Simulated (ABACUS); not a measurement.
AsP under changes of volume

One of the cells (19.561 Å³/atom); the others are scaled copies at fixed shape and fractional positions:

```
As P
1.0
     1.84263    1.06384    3.32627
    -1.84263    1.06384    3.32627
     0.00000   -2.12769    3.32627
As P
1 1
Direct
  0.77252 0.77252 0.77252
  0.22748 0.22748 0.22748
```

The cell comes from a database or a generator and needn't be the stable form of this composition.

- Program: ABACUS 3.10.1
- Functional: PBE
- Potentials or basis: PseudoDojo NC SR 0.4.1 PBE standard
- Cutoff: 1361 eV
- Density cutoff: 5442 eV
- Basis: TZDP LCAO (the cutoffs set its grid)
- k mesh: 9 × 9 × 9
- Occupations: fermi-dirac, width 0.05 eV
- Spin: no spin polarisation

```csv
volume (Å³/atom),energy over the lowest point (meV/atom),pressure (GPa),largest force (eV/Å)
18.388,18.67,5.4,0.468
18.779,8.01,3.4,0.319
19.170,1.90,1.6,0.180
19.561,0.00,0.0,0.052
19.952,1.83,-1.5,0.068
20.344,?,?,?
20.735,15.34,-4.0,0.283
```

Task: What does the run at 20.344 Å³/atom give?

Result: Energy over the lowest point 7.04 meV/atom; pressure -2.8 GPa; largest force 0.179 eV/Å.

Worked out: A Birch-Murnaghan fit of order 3 (a polynomial in V^(-2/3)) to the other rows has its minimum at 19.56 Å³/atom with B0 = V·E''(V) = 77 GPa and B' = 4.1 at fixed shape and positions, which overstates the stiffness. It gives 7.06 meV/atom at 20.344 Å³/atom, against the run's 7.04, and -dE/dV = -2.8 GPa, against -2.8.

Energies are extrapolated to zero smearing.

Caveats: the atomic orbitals were generated for these runs and aren't a published set; the basis of atomic orbitals isn't converged, which shifts pressures, moduli and gaps.

Time and hardware: 7 timed runs behind this (PBE equation of state; inputs of 2 atoms) took 5.8 to 7.1 s of wall time each (median 6.2 s), on 4 MPI ranks of Intel Xeon 6975P-C (Granite Rapids). Launch command: `OMP_NUM_THREADS=1 mpirun -np 4 abacus > log`. The hosts were shared with other jobs, which can slow a run.
